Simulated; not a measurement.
Crystal: ThSi2.

```xyz
6
Lattice="-2.0630 2.0630 7.1730 2.0630 -2.0630 7.1730 2.0630 2.0630 -7.1730" Properties=species:S:1:pos:R:3 pbc="T T T"
Th    0.0000    2.0630    3.5865
Th    0.0000    0.0000    0.0000
Si    0.0000    0.0000    8.3709
Si    2.0630    0.0000    4.7844
Si    2.0630    0.0000    2.3886
Si    0.0000    0.0000    5.9751
```

Base run:

* Program: an electronic-structure code
* Functional: LDA
* Potentials or basis: built-in PAW
* Cutoff: 420 eV (not typed: the program's choice for these potentials)
* k mesh: 7 × 7 × 7
* Occupations: fermi-dirac, width 0.05 eV
* Spin: no spin polarisation
* Hubbard terms: Th f U = 8 eV

Its results: band gap on the k mesh none (metal or under the smearing width); pressure 1.4 GPa; largest force 0.028 eV/Å.

Problem. After a change of settings the same cell gave: band gap on the k mesh none (metal or under the smearing width); pressure -1.2 GPa; largest force 0.017 eV/Å. Which change was it?
A. hubbard terms from Th f U = 8 eV to none; hubbard projectors from ortho-atomic (the default) to none
B. hubbard terms from Th f U = 8 eV to Th f U = 4 eV
C. hubbard terms from Th f U = 8 eV to Th f U = 6 eV

Solution. B.

Caveats: the magnetic or orbital state may not be the lowest; spin-orbit coupling is left out, which moves the levels of the heavy elements; U without spin polarisation on a metal has little footing; the PAW data sets come from PBE, with cores solved anew for the run's functional, which leaves a small shift of forces and pressure; the U is typed as a test and isn't derived for this compound.

Wall times with 6 atoms in the input: LDA single point, 4 s; LDA+U single point (6 runs), 6 to 8.8 s each. They ran on 2 threads of Arm Neoverse V2. Launch command: `dft run input.yaml --threads 2 --pin off --max-ram 5632MiB --backend cpu --events-out ev --progress --plain --runs-dir out`. Each time covers all that its run computed. The hosts were shared with other jobs. The program was a development build.
